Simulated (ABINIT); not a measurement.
Moving the functional in SiO2

```
Si O
1.0
     4.23317    0.00000    0.00000
     0.00000    4.23317    0.00000
     0.00000    0.00000    2.69349
Si O
2 4
Direct
  0.00000 0.00000 0.00000
  0.50000 0.50000 0.50000
  0.80684 0.19316 0.50000
  0.30684 0.30684 0.00000
  0.19316 0.80684 0.50000
  0.69316 0.69316 0.00000
```

The cell comes from a database or a generator and needn't be the stable form of this composition.

Kept alike: task band structure; k mesh 6 × 6 × 10; occupations fermi-dirac, width 0.05 eV; no spin polarisation. Program: ABINIT, potentials by row: JTH PAW LDA v2.0 (LDA); JTH PAW PBE v2.0 (PBE, PBEsol on files made for PBE), cutoff 626 eV. The mesh is that of the run's cell of 6 atoms. No spin-orbit coupling.

| run | band gap (eV) | pressure (GPa) |
| --- | --- | --- |
| A | 4.985 | -2.44 |
| B | 4.954 | -15.79 |
| C | 4.951 | -8.83 |

Pressure is positive in compression; the values hold the error of the finite cutoff, so their zero can differ a little from the energy's minimum. Runs of this series that gave no sound value for these columns are left out. Gaps are the smaller of the mesh's and the band path's. Potentials were made for LDA (LDA); PBE (PBE, PBEsol).

Task: The runs differ in the functional (and the potentials named above) alone: LDA; PBE; PBEsol. Which run is which?

Result: Run A is PBE; run B is LDA; run C is PBEsol. The band gap runs from 4.951 (PBEsol) to 4.985 eV (PBE). From PBE: LDA -0.031; PBEsol -0.034. The pressure runs from -15.79 (LDA) to -2.44 GPa (PBE). From PBE: LDA -13.35; PBEsol -6.39.

Wall time of the runs with 6 atoms in the input: LDA band structure, 1.9 min; PBE band structure, 2.1 min; PBEsol band structure, 2.1 min. They ran on one thread of Arm Neoverse V2. Launch command: `abinit run.abi > log 2>&1`. The times give a sense of scale, and aren't a controlled comparison. The hosts were shared with other jobs.
